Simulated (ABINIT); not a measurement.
PtS2: equation of state with PBE

The system is PtS2.

```
CELL_PARAMETERS angstrom
3.54320 0.00000 0.00000
-1.77160 3.06850 0.00000
0.00000 0.00000 5.03880
ATOMIC_POSITIONS crystal
Pt 0.00000 0.00000 0.00000
S 0.66667 0.33333 0.77300
S 0.33333 0.66667 0.22700
```

```
Program                                         : ABINIT 10.8.3 (patched build)
Task                                            : equation of state
Functional                                      : PBE
Potentials or basis                             : JTH PAW PBE v2.0
Cutoff                                          : 408 eV
k mesh                                          : 9 × 9 × 5
Occupations                                     : fermi-dirac, width 0.05 eV
Spin                                            : no spin polarisation
Fine-grid cutoff                                : 816.342 eV
Exchange and correlation inside the PAW spheres : full angular mesh (pawxcdev 0, this build's default; the released program takes 1)
```

```json
{"Equilibrium volume": "19.87 Å³/atom (rough: see the caveat)", "Bulk modulus at fixed shape and positions": "123 GPa (rough)"}
```

Energy against volume, from the lowest point:
| volume (Å³/atom) | energy (meV/atom) |
| --- | --- |
| 17.165 | 183.23 |
| 17.531 | 130.11 |
| 17.896 | 87.35 |
| 18.261 | 53.91 |
| 18.626 | 28.70 |
| 18.992 | 11.00 |
| 19.357 | 0.00 |

It took 3.5 min on 1 thread of Arm Neoverse V2, on a shared host, peak memory 0.15 GiB.

Caveat: the cutoff is too short for stress, so the log's stress isn't used; pressures at fixed basis lie under the slope of the energies; the minimum lies near or beyond the end of the volumes run; the cell was scaled at fixed shape and fractional positions, which overstates the stiffness of a crystal with free parameters, most of all of layers and chains; the atomic spheres overlap. Spin-orbit coupling is left out, which matters for the levels of Pt.
